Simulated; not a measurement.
Input, command and steps of a relaxation.

```yaml
crystal:
  lattice:
    - [5.5797863505, 0.0, 0.0642919543]
    - [0.0, 5.5103316989, 0.0]
    - [0.0631457024, 0.0, 5.6821926249]
  atoms:
    - { symbol: H, position: [0.9286444575, 0.5, 0.7599460029] }
    - { symbol: H, position: [0.8022733375, 0.3385353841, 0.0022682034] }
    - { symbol: H, position: [0.8022733375, 0.6614646159, 0.0022682034] }
    - { symbol: H, position: [0.2322101945, 0.3486271236, 1.0153530964] }
    - { symbol: H, position: [0.2322101945, 0.6513728764, 1.0153530964] }
    - { symbol: H, position: [0.1199701531, 0.5, 0.2412707733] }
    - { symbol: Pb, position: [0.4864880297, 0.0, 0.492935539] }
    - { symbol: C, position: [0.8993472873, 0.5, 0.9486684707] }
    - { symbol: "N", position: [0.1338831795, 0.5, 0.0616208518] }
    - { symbol: Cl, position: [0.4362883521, 0.0, 0.9877504694] }
    - { symbol: Cl, position: [0.4250302915, 0.5, 0.5398417465] }
    - { symbol: Cl, position: [0.9797371858, 0.0, 0.4281155466] }
basis:
  ecutwfc: 420
kpoints:
  mp_grid: { grid: [4, 4, 4] }
hamiltonian:
  xc: pbe
  dispersion: d3bj
scf:
  occupations: { method: gaussian, width: 0.02 }
output:
  forces: true
  stress: true
  eigenvalues: true
  write_density: true
  write_potential: true
  elf: true
  volumetric_format: npy
relax:
  adjacent_minimum: "off"
  f_tol: 0.01
  max_steps: 30
  cell: { stress_tol: 0.1, fix: [volume] }
```

```bash
dft run input.yaml --threads 2 --pin off --max-ram 5120MiB --backend cpu --events-out ev --progress --plain --runs-dir out
```

These are results of DFT PBE+D3(BJ), scalar-relativistic, plane waves, PAW, not measurements.

The volume is held at 0.94 times that of the relaxed cell.

Of 6 frames 5 are shown, positions in Å and forces in eV/Å; the SCF threshold varies from step to step. Steps run on the plane waves of an earlier cell, with a Pulay correction in the pressure. The basis is chosen afresh for the last frame, the zero of the energies, and at times for earlier ones too; energy and pressure step there, also at an unchanged geometry.

```xyz
12
Lattice="5.5798 0.0000 0.0643 0.0000 5.5103 0.0000 0.0631 0.0000 5.6822" Properties=species:S:1:pos:R:3:forces:R:3 pbc="T T T" step=1 free_energy_over_end_meV_per_atom=1.50 pressure_GPa=2.62
H     5.2296    2.7552    4.3779    0.0268    0.0000   -0.3878
H     4.4767    1.8654    0.0645   -0.2123   -0.3083    0.0911
H     4.4767    3.6449    0.0645   -0.2123    0.3083    0.0911
H     1.3598    1.9211    5.7844    0.2230   -0.3180   -0.0961
H     1.3598    3.5893    5.7844    0.2230    0.3180   -0.0961
H     0.6846    2.7552    1.3787   -0.0243    0.0000    0.4253
Pb    2.7456    0.0000    2.8322    0.0158    0.0000   -0.0117
C     5.0781    2.7552    5.4483   -0.0175    0.0000   -0.0081
N     0.7509    2.7552    0.3587   -0.0573    0.0000   -0.0290
Cl    2.4968    0.0000    5.6406    0.0115    0.0000    0.0082
Cl    2.4057    2.7552    3.0948   -0.0049    0.0000    0.0322
Cl    5.4938    0.0000    2.4956    0.0284    0.0000   -0.0192
12
Lattice="5.5844 0.0000 0.0630 0.0000 5.5162 0.0000 0.0620 0.0000 5.6715" Properties=species:S:1:pos:R:3:forces:R:3 pbc="T T T" step=2 free_energy_over_end_meV_per_atom=0.17 pressure_GPa=1.85
H     5.2185    2.7581    4.3525    0.0210    0.0000   -0.1061
H     4.4588    1.8625    0.0573   -0.0556   -0.0904    0.0280
H     4.4588    3.6537    0.0573   -0.0556    0.0904    0.0280
H     1.3532    1.9187    5.7745    0.0686   -0.0952   -0.0310
H     1.3532    3.5975    5.7745    0.0686    0.0952   -0.0310
H     0.6727    2.7581    1.3874   -0.0137    0.0000    0.1203
Pb    2.7881    0.0000    2.8275    0.0025    0.0000   -0.0028
C     5.0653    2.7581    5.4308   -0.0484    0.0000   -0.0212
N     0.7403    2.7581    0.3602    0.0266    0.0000    0.0272
Cl    2.5153    0.0000    5.6344   -0.0057    0.0000   -0.0007
Cl    2.4150    2.7581    3.1146   -0.0079    0.0000   -0.0099
Cl    5.5406    0.0000    2.4756   -0.0007    0.0000   -0.0008
12
Lattice="5.5936 0.0000 0.0579 0.0000 5.5058 0.0000 0.0569 0.0000 5.6727" Properties=species:S:1:pos:R:3:forces:R:3 pbc="T T T" step=3 free_energy_over_end_meV_per_atom=0.01 pressure_GPa=1.57
H     5.2324    2.7529    4.3431    0.0080    0.0000    0.0081
H     4.4654    1.8544    0.0459    0.0107    0.0054    0.0012
H     4.4654    3.6514    0.0459    0.0107   -0.0054    0.0012
H     1.3527    1.9112    5.7855   -0.0023   -0.0082   -0.0031
H     1.3527    3.5945    5.7855   -0.0023    0.0082   -0.0031
H     0.6658    2.7529    1.3976    0.0007    0.0000   -0.0066
Pb    2.7920    0.0000    2.8190    0.0061    0.0000   -0.0005
C     5.0707    2.7529    5.4235   -0.0338    0.0000   -0.0214
N     0.7413    2.7529    0.3678    0.0074    0.0000    0.0138
Cl    2.5124    0.0000    5.6280   -0.0048    0.0000    0.0027
Cl    2.4079    2.7529    3.1093    0.0003    0.0000    0.0070
Cl    5.5481    0.0000    2.4699   -0.0004    0.0000    0.0004
12
Lattice="5.5942 0.0000 0.0562 0.0000 5.5032 0.0000 0.0552 0.0000 5.6747" Properties=species:S:1:pos:R:3:forces:R:3 pbc="T T T" step=4 free_energy_over_end_meV_per_atom=0.00 pressure_GPa=1.55
H     5.2334    2.7516    4.3410    0.0036    0.0000    0.0069
H     4.4657    1.8529    0.0410    0.0040    0.0052   -0.0010
H     4.4657    3.6504    0.0410    0.0040   -0.0052   -0.0010
H     1.3499    1.9096    5.7870   -0.0040    0.0002    0.0002
H     1.3499    3.5936    5.7870   -0.0040   -0.0002    0.0002
H     0.6638    2.7516    1.3966   -0.0023    0.0000   -0.0110
Pb    2.7962    0.0000    2.8228    0.0018    0.0000   -0.0016
C     5.0689    2.7516    5.4209   -0.0121    0.0000   -0.0064
N     0.7401    2.7516    0.3669    0.0109    0.0000    0.0127
Cl    2.5078    0.0000    5.6329    0.0015    0.0000   -0.0001
Cl    2.4062    2.7516    3.1162   -0.0008    0.0000   -0.0003
Cl    5.5518    0.0000    2.4708   -0.0026    0.0000    0.0013
12
Lattice="5.5952 0.0000 0.0542 0.0000 5.5020 0.0000 0.0531 0.0000 5.6750" Properties=species:S:1:pos:R:3:forces:R:3 pbc="T T T" step=6 free_energy_over_end_meV_per_atom=0.00 pressure_GPa=1.55
H     5.2358    2.7510    4.3377    0.0005    0.0000    0.0018
H     4.4671    1.8523    0.0360   -0.0001    0.0016   -0.0008
H     4.4671    3.6497    0.0360   -0.0001   -0.0016   -0.0008
H     1.3475    1.9087    5.7888   -0.0029    0.0035    0.0005
H     1.3475    3.5932    5.7888   -0.0029   -0.0035    0.0005
H     0.6611    2.7510    1.3970   -0.0021    0.0000   -0.0038
Pb    2.7962    0.0000    2.8222   -0.0001    0.0000   -0.0007
C     5.0684    2.7510    5.4171    0.0004    0.0000   -0.0004
N     0.7396    2.7510    0.3676    0.0074    0.0000    0.0036
Cl    2.5065    0.0000    5.6330    0.0001    0.0000    0.0011
Cl    2.4040    2.7510    3.1177    0.0000    0.0000   -0.0009
Cl    5.5514    0.0000    2.4702   -0.0001    0.0000   -0.0001
```

The run took 56 s on 2 threads of Arm Neoverse V2 (shared host), peak memory 0.5 GiB.

Spin–orbit coupling is left out, which can shift energies with elements as heavy as these.